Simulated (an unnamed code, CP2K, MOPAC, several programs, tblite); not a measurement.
Energy against volume for a 3-atom cell of Li₂S started from a crystallographic database, at fixed shape and fractional coordinates, computed by several methods (PBE and r2SCAN, where shown, with plane waves in the unnamed code); the cell shown is that of r2SCAN. It is cubic, Fm-3m (No. 225); conventional cell a = 5.691 Å, 15.36 Å³ an atom. Li has 4 S at 2.46 Å; S has 8 Li at 2.46 Å. Spin-unpolarised throughout; all numbers are computed. Energies count from each curve's lowest point; fits are third-order Birch-Murnaghan.

```
Li S
1.0
     0.00000    2.84529    2.84529
     2.84529    0.00000    2.84529
     2.84529    2.84529    0.00000
Li S
2 1
Direct
  0.25000 0.25000 0.25000
  0.75000 0.75000 0.75000
  0.00000 0.00000 0.00000
```

r2SCAN, on the shape of its own relaxed cell:

| V (Å³/atom) | E (meV/atom) |
| --- | --- |
| 14.435 | 8.09 |
| 14.896 | 1.93 |
| 15.356 | 0.00 |
| 15.817 | 1.73 |
| 16.278 | 6.63 |

V₀ = 15.36 Å³ an atom and B₀ = 42 GPa.

PBE, on the shape of its own relaxed cell:
```tsv
V (Å³/atom)	E (meV/atom)
14.550	7.84
15.014	1.87
15.479	0.00
15.943	1.68
16.407	6.42
```
V₀ = 15.48 Å³ an atom and B₀ = 41 GPa.

PM7 (MOPAC), on the shape of the cell shown, as a cluster of 96 atoms at the zone centre:
```
V (Å³/atom)  E (meV/atom)
     13.514         72.10
     14.435         29.92
     15.356          0.00
     16.278          1.25
     17.199         12.52
```
The points scatter about the fit by more than 0.3 meV an atom, so no fit is quoted.

PBE/SZV (CP2K), on the shape of the cell shown:

| V (Å³/atom) | E (meV/atom) |
| --- | --- |
| 13.514 | 56.90 |
| 14.435 | 18.03 |
| 15.356 | 0.95 |
| 16.278 | 0.00 |
| 17.199 | 10.93 |

V₀ = 15.87 Å³ an atom and B₀ = 40 GPa.

GFN1-xTB (tblite), on the shape of the cell shown, as a cluster of 96 atoms at the zone centre:
```csv
V (Å³/atom),E (meV/atom)
13.514,68.51
14.435,24.59
15.356,3.81
16.278,0.00
17.199,8.88
```
This method gives a far smaller gap than DFT, or none.
V₀ = 16.05 Å³ an atom and B₀ = 41 GPa.

Wall time of the runs, where recorded: PBE single point in the unnamed code (5 runs, 3 atoms), 0.19 to 0.21 s each on 2 threads; r2SCAN single point in the unnamed code (5 runs, 3 atoms), 0.44 to 0.47 s each on 2 threads. They ran on AMD EPYC 9R45 (Zen 5). The hosts were shared with other jobs. The unnamed code was a development build.
